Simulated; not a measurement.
EuCo2As2:

```xyz
5
Lattice="-2.0119 2.0119 5.2085 2.0119 -2.0119 5.2085 2.0119 2.0119 -5.2085" Properties=species:S:1:pos:R:3 pbc="T T T"
Eu    0.0000    0.0000    0.0000
As    0.0000    0.0000    6.6661
As    0.0000    0.0000    3.7508
Co    2.0119    0.0000    2.6042
Co    0.0000    2.0119    2.6042
```

The cell is a database's computed one.

Base run:

* Program: an electronic-structure code
* Functional: PBEsol
* Potentials or basis: built-in PAW
* Cutoff: 420 eV (not typed: the program's choice for these potentials)
* k mesh: 9 × 9 × 9
* Occupations: fermi-dirac, width 0.05 eV
* Spin: no spin polarisation

Its results: band gap on the k mesh none (metal or under the smearing width); pressure -8.2 GPa; largest force 0.389 eV/Å.

Task: The run is repeated on the same cell with these changes: spin from no spin polarisation to collinear spin, ferromagnetic start. What comes out?

Result: Band gap on the k mesh none (metal or under the smearing width); pressure -4.1 GPa; net moment 8.37 μB per cell; site moments Eu +6.69; As -0.00; Co +0.72 μB; largest force 0.207 eV/Å.

Caveats: without U or exact exchange the f levels are misplaced, which can close gaps and shift moments and volumes; the PAW data sets come from PBE, with cores solved anew for the run's functional, which leaves a small shift of forces and pressure; spin-orbit coupling is left out, which moves the levels of the heavy elements (some runs).

Wall times with 5 atoms in the input: PBEsol single point, 13 s on 2 threads of Arm Neoverse V2; PBEsol band structure, 2.1 min on 2 threads of Arm Neoverse V1. Launch command: `dft run input.yaml --threads 2 --pin off --max-ram 5632MiB --backend cpu --events-out ev --progress --plain --runs-dir out`. Each time covers all that its run computed. The hosts were shared, and the program was a development build.
